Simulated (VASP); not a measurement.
# RbCl (Fm-3m) in VASP: dielectric tensor with PBEsol

Aim: the dielectric tensor of RbCl with PBEsol.

All numbers are computed with VASP 6.6.1; they aren't measurements. Logs are shortened: lines on timing, memory, paths and dates and some standing lists are left out, and cuts for length are marked.

## (1) The cell of the first run

It takes space group Fm-3m (No. 225, cubic). The conventional cell has a = 6.579 Å, b = 6.579 Å, c = 6.579 Å, α = 90.00°, β = 90.00°, γ = 90.00°. Rb (site symmetry m-3m) has 6 Cl at 3.29 Å within 4.3 Å. Within 4.3 Å of Cl (site symmetry m-3m) lie 6 Rb at 3.29 Å.

## (2) Dielectric tensor, PBEsol

The input, INCAR:

```
ALGO = Normal ; EDIFF = 1E-8
ENCUT = 520 ; GGA = PS
ISIF = 2 ; ISMEAR = 0
LASPH = T ; LCHARG = F
LEPSILON = T ; LREAL = F
LWAVE = F ; NELM = 80
PREC = Accurate ; SIGMA = 0.01
```

The input, KPOINTS:

```
k-points
0
Gamma
  6 6 6
```

The input, POSCAR:

```
RbCl
1.0
    0.0000000000      3.2895000000      3.2895000000
    3.2895000000      0.0000000000      3.2895000000
    3.2895000000      3.2895000000      0.0000000000
Rb Cl
1 1
Direct
    0.0000000000      0.0000000000      0.0000000000
    0.5000000000      0.5000000000      0.5000000000
```

Potentials or basis: VASP PAW PBE potentials, release 64 (Rb_sv, Cl).

Run with:

```console
$ cat potpaw_PBE.64/Rb_sv/POTCAR potpaw_PBE.64/Cl/POTCAR > POTCAR
$ mpirun -np 1 vasp_std > vasp.out
```

OUTCAR:

```text
EDIFF = 1E-8
   ENCUT = 520
   GGA = PS
   ISIF = 2
   ISMEAR = 0
   LASPH = T
   LEPSILON = T
   LREAL = F
   NELM = 80
   PREC = Accurate

 ion  position               nearest neighbor table
   1  0.000  0.000  0.000-   2 3.29   2 3.29   2 3.29   2 3.29   2 3.29   2 3.29
   2  0.500  0.500  0.500-   1 3.29   1 3.29   1 3.29   1 3.29   1 3.29   1 3.29

  LATTYP: Found a face centered cubic cell.
 ALAT       =     6.5790000000

  Lattice vectors:

 A1 = (   0.0000000000,   3.2895000000,   3.2895000000)
 A2 = (   3.2895000000,   0.0000000000,   3.2895000000)
 A3 = (   3.2895000000,   3.2895000000,   0.0000000000)

Analysis of symmetry for initial positions (statically):
[... 33 lines left out ...]
                                     Primitive cell

  volume of cell :      71.1901

  direct lattice vectors                    reciprocal lattice vectors
     0.000000000  3.289500000  3.289500000    -0.151998784  0.151998784  0.151998784
     3.289500000  0.000000000  3.289500000     0.151998784 -0.151998784  0.151998784
     3.289500000  3.289500000  0.000000000     0.151998784  0.151998784 -0.151998784

  length of vectors
     4.652055513  4.652055513  4.652055513     0.263269617  0.263269617  0.263269617

  position of ions in fractional coordinates (direct lattice)
     0.000000000  0.000000000  0.000000000
     0.500000000  0.500000000  0.500000000

  ion indices of the primitive-cell ions
   primitive index   ion index
                 1           1
                 2           2

----------------------------------------------------------------------------------------

 KPOINTS: k-points

Automatic generation of k-mesh.
 Grid dimensions read from file:
 generate k-points for:    6    6    6

 Generating k-lattice:

  Cartesian coordinates                     Fractional coordinates (reciprocal lattice)
    -0.025333131  0.025333131  0.025333131     0.166666667  0.000000000  0.000000000
     0.025333131 -0.025333131  0.025333131     0.000000000  0.166666667  0.000000000
     0.025333131  0.025333131 -0.025333131     0.000000000  0.000000000  0.166666667

  Length of vectors
     0.043878269  0.043878269  0.043878269

  Shift w.r.t. Gamma in fractional coordinates (k-lattice)
     0.000000000  0.000000000  0.000000000

 Subroutine IBZKPT returns following result:
 ===========================================

 Found     16 irreducible k-points:

 Following reciprocal coordinates:
            Coordinates               Weight
  0.000000  0.000000  0.000000      1.000000
  0.166667  0.000000  0.000000      8.000000
  0.333333  0.000000  0.000000      8.000000
  0.500000  0.000000  0.000000      4.000000
  0.166667  0.166667  0.000000      6.000000
  0.333333  0.166667  0.000000     24.000000
[... 8 lines left out ...]
 -0.333333  0.333333  0.166667     24.000000
 -0.333333  0.500000  0.166667     12.000000
   k-points           NKPTS =     16   k-points in BZ     NKDIM =     16   number of bands    NBANDS=     12
   number of dos      NEDOS =    301   number of ions     NIONS =      2
   total plane-waves  NPLWV =  46656
   dimension x,y,z NGX =    36 NGY =   36 NGZ =   36
   dimension x,y,z NGXF=    72 NGYF=   72 NGZF=   72
   ions per type =               1   1
   NGX,Y,Z   is equivalent  to a cutoff of  12.86, 12.86, 12.86 a.u.
   NGXF,Y,Z  is equivalent  to a cutoff of  25.73, 25.73, 25.73 a.u.
 SYSTEM =  unknown system
   PREC   = accura    normal or accurate (medium, high low for compatibility)
   ISTART =      0    job   : 0-new  1-cont  2-samecut
   ICHARG =      2    charge: 1-file 2-atom 10-const
   ISPIN  =      1    spin polarized calculation?
   LNONCOLLINEAR =      F non collinear calculations
   LSORBIT =      F    spin-orbit coupling
   LASPH  =      T    aspherical Exc in radial PAW
   ENCUT  =  520.0 eV  38.22 Ry    6.18 a.u.   8.65  8.65  8.65*2*pi/ulx,y,z
   NELM   =     80;   NELMIN=  2; NELMDL= -5     # of ELM steps
   EDIFF  = 0.1E-07   stopping-criterion for ELM
   LREAL  =      F    real-space projection
   EDIFFG = 0.1E-06   stopping-criterion for IOM
   NSW    =      0    number of steps for IOM
[... 29 lines left out ...]
  energy-cutoff  :      520.00
  volume of cell :       71.19
 maximum number of plane-waves:      1936
 NGX is ok and might be reduce to    36
   NGX = 17   NGY = 17   NGZ = 17

--------------------------------------- Ionic step        1  -------------------------------------------

 number of electron      16.0000001 magnetization

 E-fermi :  -1.9060     XC(G=0):  -7.5294

 val. band max:       -1.9472297295   @ k =   0.0000   0.0000   0.0000
 cond. band min:       2.8993667726   @ k =   0.0000   0.0000   0.0000
 fundamental gap:      4.8465965021
 Fermi energy:        -1.9060485459

 k-point     1 :       0.0000    0.0000    0.0000
  band No.  band energies     occupation
      1     -25.8211      2.00000
      2     -13.9168      2.00000
      3      -9.8809      2.00000
      4      -9.8809      2.00000
      5      -9.8809      2.00000
      6      -1.9472      2.00000
      7      -1.9472      2.00000
      8      -1.9472      2.00000
      9       2.8994      0.00000
     10       5.9597      0.00000
     11       5.9597      0.00000
     12       5.9597      0.00000
[... 211 lines left out ...]
 k-point    16 :      -0.3333    0.5000    0.1667
  band No.  band energies     occupation
      1     -25.7999      2.00000
      2     -13.8924      2.00000
      3     -10.1072      2.00000
      4     -10.0261      2.00000
      5      -9.8981      2.00000
      6      -2.3179      2.00000
      7      -2.2412      2.00000
      8      -2.1312      2.00000
      9       4.8426      0.00000
     10       6.4958      0.00000
     11       6.7529      0.00000
     12       7.8121      0.00000

  FORCE on cell =-STRESS in cart. coord.  units (eV):
  Direction    XX          YY          ZZ          XY          YZ          ZX
  --------------------------------------------------------------------------------------
  -------------------------------------------------------------------------------------
  Total       -0.1054029     -0.1054029     -0.1054029      0.0000000      0.0000000      0.0000000
  in kB       -2.3721581     -2.3721581     -2.3721581      0.0000000      0.0000000      0.0000000
  external PRESSURE =      -2.3721581 kB  Pullay stress =       0.0000000 kB

 VOLUME and BASIS-vectors are now :
 -----------------------------------------------------------------------------
  energy-cutoff  :      520.00
  volume of cell :       71.19
      direct lattice vectors                 reciprocal lattice vectors
     0.000000000  3.289500000  3.289500000    -0.151998784  0.151998784  0.151998784
     3.289500000  0.000000000  3.289500000     0.151998784 -0.151998784  0.151998784
     3.289500000  3.289500000  0.000000000     0.151998784  0.151998784 -0.151998784

 POSITION                                       TOTAL-FORCE (eV/Angst)
 -----------------------------------------------------------------------------------
      0.00000      0.00000      0.00000        -0.000000     -0.000000     -0.000000
      3.28950      3.28950      3.28950         0.000000      0.000000      0.000000
 -----------------------------------------------------------------------------------
    total drift:                                0.000000      0.000000      0.000000

  FREE ENERGIE OF THE ION-ELECTRON SYSTEM (eV)
  ---------------------------------------------------
  free  energy   TOTEN  =        -6.8938986337 eV

  energy  without entropy=       -6.8938986337  energy(sigma->0) =       -6.89389863

 HEAD OF MICROSCOPIC STATIC DIELECTRIC TENSOR (INDEPENDENT PARTICLE, excluding Hartree and local field effects)
 ------------------------------------------------------
           2.633074     0.000000     0.000000
           0.000000     2.633074     0.000000
           0.000000     0.000000     2.633074
 ------------------------------------------------------

 Free energy of the ion-electron system (eV)
  ---------------------------------------------------
  ---------------------------------------------------
  free energy    TOTEN  =        -0.30693840 eV

  energy without entropy =       -0.30693840

------------------------ aborting loop because EDIFF is reached ----------------------------------------

--------------------------------------- Ionic step        2  -------------------------------------------

------------------------ aborting loop because EDIFF is reached ----------------------------------------

--------------------------------------- Ionic step        3  -------------------------------------------

 Free energy of the ion-electron system (eV)
  ---------------------------------------------------
  ---------------------------------------------------
  free energy    TOTEN  =        -0.30693552 eV

  energy without entropy =       -0.30693552

------------------------ aborting loop because EDIFF is reached ----------------------------------------

 PIEZOELECTRIC TENSOR FIELD DIRECTION 3  (e Angst)
 -----------------------------------------------------------------------------
    -0.00009  0.00000  0.00000           ( -0.00000  0.00000  0.00000)
     0.00000 -0.00009  0.00000           (  0.00000 -0.00000  0.00000)
     0.00000  0.00000 -0.00077           (  0.00000  0.00000 -0.00000)

 PIEZOELECTRIC TENSOR FIELD DIRECTION 3  (C/m^2)
 -----------------------------------------------------------------------------
    -0.00002  0.00000  0.00000
     0.00000 -0.00002  0.00000
     0.00000  0.00000 -0.00017

 MACROSCOPIC STATIC DIELECTRIC TENSOR (including local field effects in DFT)
 ------------------------------------------------------
           2.374906     0.000000     0.000000
           0.000000     2.374906    -0.000000
           0.000000     0.000000     2.374906
 ------------------------------------------------------

 PIEZOELECTRIC TENSOR (including local field effects)  for field in x, y, z        (e  Angst)
          XX          YY          ZZ          XY          YZ          ZX
  --------------------------------------------------------------------------------
  x     0.00000     0.00000     0.00000     0.00000     0.00000     0.00000
  y     0.00000     0.00000     0.00000     0.00000     0.00000     0.00000
  z     0.00000     0.00000     0.00000     0.00000     0.00000     0.00000

 PIEZOELECTRIC TENSOR (including local field effects)  for field in x, y, z        (C/m^2)
          XX          YY          ZZ          XY          YZ          ZX
  --------------------------------------------------------------------------------
  x     0.00000     0.00000     0.00000     0.00000     0.00000     0.00000
  y     0.00000     0.00000     0.00000     0.00000     0.00000     0.00000
  z     0.00000     0.00000     0.00000     0.00000     0.00000     0.00000

 BORN EFFECTIVE CHARGES (including local field effects) (in |e|, cummulative output)
 ---------------------------------------------------------------------------------
 ion    1
    1     1.16583     0.00000     0.00000
    2     0.00000     1.16583     0.00000
    3     0.00000     0.00000     1.16583
 ion    2
    1    -1.16583     0.00000     0.00000
    2     0.00000    -1.16583     0.00000
    3     0.00000     0.00000    -1.16583
```

It took 1.9 min on 1 thread of Intel Xeon 6975P-C (Granite Rapids), shared host; peak memory 0.26 GiB.

Results:

* Band gap on the k mesh: 4.85 eV, direct
* Electronic dielectric tensor (diagonal): 2.37
* Born charges (mean of the diagonal): Rb +1.17; Cl -1.17 e

Levels at points of the mesh, in eV from the valence-band top:
| k point | band 6 | band 7 | band 8 | band 9 | band 10 | band 11 |
| --- | --- | --- | --- | --- | --- | --- |
| (0.00, 0.00, 0.00) | 0.00 | 0.00 | 0.00 | 4.85 | 7.91 | 7.91 |
| (0.50, 0.00, 0.00) | -0.89 | -0.35 | -0.35 | 7.60 | 7.87 | 10.09 |
| (0.50, 0.50, 0.00) | -0.33 | -0.10 | -0.10 | 6.09 | 7.95 | 9.57 |

Electronic dielectric tensor:
```
2.37 0.00 0.00
0.00 2.37 0.00
0.00 0.00 2.37
```

Born effective charge tensors (e):
atom 1, Rb
```
1.17 0.00 0.00
0.00 1.17 0.00
0.00 0.00 1.17
```
atom 2, Cl
```
-1.17  0.00  0.00
 0.00 -1.17  0.00
 0.00  0.00 -1.17
```

Caveat: the PAW data sets were made with another functional, which shifts forces and pressure a little.
